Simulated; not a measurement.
**ErSi: equation of state with LDA**

The system is ErSi.

```xyz
4
Lattice="2.0975 -5.1765 0.0000 2.0975 5.1765 0.0000 0.0000 0.0000 3.7790" Properties=species:S:1:pos:R:3 pbc="T T T"
Er    2.0975    3.7064    0.9447
Er    2.0975   -3.7064    2.8342
Si    2.0975    0.9007    0.9447
Si    2.0975   -0.9007    2.8342
```

```json
{
 "Program": "unnamed code",
 "Task": "equation of state",
 "Functional": "LDA",
 "Potentials or basis": "built-in PAW",
 "Cutoff": "420 eV",
 "Density cutoff": "1680 eV",
 "k mesh": "7 × 7 × 7",
 "Occupations": "fermi-dirac, width 0.05 eV",
 "Spin": "collinear spin, ferromagnetic start",
 "Starting moments": "[3.0, 3.0, 0.0, 0.0] μB"
}
```

The equilibrium volume is 20.33 Å³/atom and the bulk modulus at fixed shape and positions is 80 GPa. The pressure derivative of the bulk modulus is 4.2.

Energy against volume, from the lowest point:
| volume (Å³/atom) | energy (meV/atom) |
| --- | --- |
| 19.285 | 14.21 |
| 19.695 | 4.75 |
| 20.105 | 0.18 |
| 20.516 | 0.00 |
| 20.926 | 3.79 |
| 21.336 | 11.14 |
| 21.747 | 21.70 |

All runs of the series together: 10 min on 2 threads of Arm Neoverse V2 (shared host).

Caveat: the cell was scaled at fixed shape and fractional positions, which overstates the stiffness of a crystal with free parameters, most of all of layers and chains; without U or exact exchange the f levels are misplaced, which can close gaps and shift moments and volumes. The state reached can hang on the start; a lower one may exist.
